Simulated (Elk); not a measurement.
**PrO: Kohn–Sham core eigenvalues**

```
Pr O
1.0
     0.00000    2.53937    2.53937
     2.53937    0.00000    2.53937
     2.53937    2.53937    0.00000
Pr O
1 1
Direct
  0.00000 0.00000 0.00000
  0.50000 0.50000 0.50000
```

Atom numbers follow the list: Pr1, O2.

Structure from Materials Project entry mp-11344 (possibly hypothetical), not relaxed further.

Semilocal functionals without a Hubbard term describe localised f shells poorly; where the shell is localised, the real material differs.

Runs of this kind can end on a higher state of the open shell or of the magnetic order, so this needn't be the ground state of the method.

The calculation used Elk 11.2.3 with local patches, DFT, PBE, all-electron APW+lo, Dirac cores, scalar-relativistic bands.

Sampling and basis: a Γ-centred 11×11×11 k mesh, Fermi–Dirac smearing of 0.0544 eV, R·Kmax = 8 on the mean sphere radius, lmax = 10, spin-polarised from start moments Pr1 up, ending with a cell moment of 2.42 μB; no run of a second program bears this one out, and levels, gaps and moments can depend on Elk's basis and start.

Levels are Kohn–Sham eigenvalues in eV below the Fermi level. Cores are solved by the Dirac equation on point nuclei, without Breit or QED terms; the bands are scalar-relativistic. These are initial-state values: measured binding energies are usually larger (except deep s levels of the heaviest atoms), while splittings and shifts carry over better.

Pr1 (sphere radius 2.68 bohr, 56.68 e inside): 1s 41778.7, 2s 6717.4, 2p1/2 6348.2, 2p3/2 5865.9, 3s 1449.17, 3p1/2 1292.21, 3p3/2 1196.69, 3d3/2 922.98, 3d5/2 902.40, 4s 287.39, 4p1/2 228.60, 4p3/2 207.94, 4d3/2 111.39, 4d5/2 107.75
O2 (sphere radius 1.73 bohr, 7.47 e inside): 1s 507.39

Cost: the Elk run behind this (2 atoms in its input) needed 5.1 min of wall time on one thread (processor not recorded).
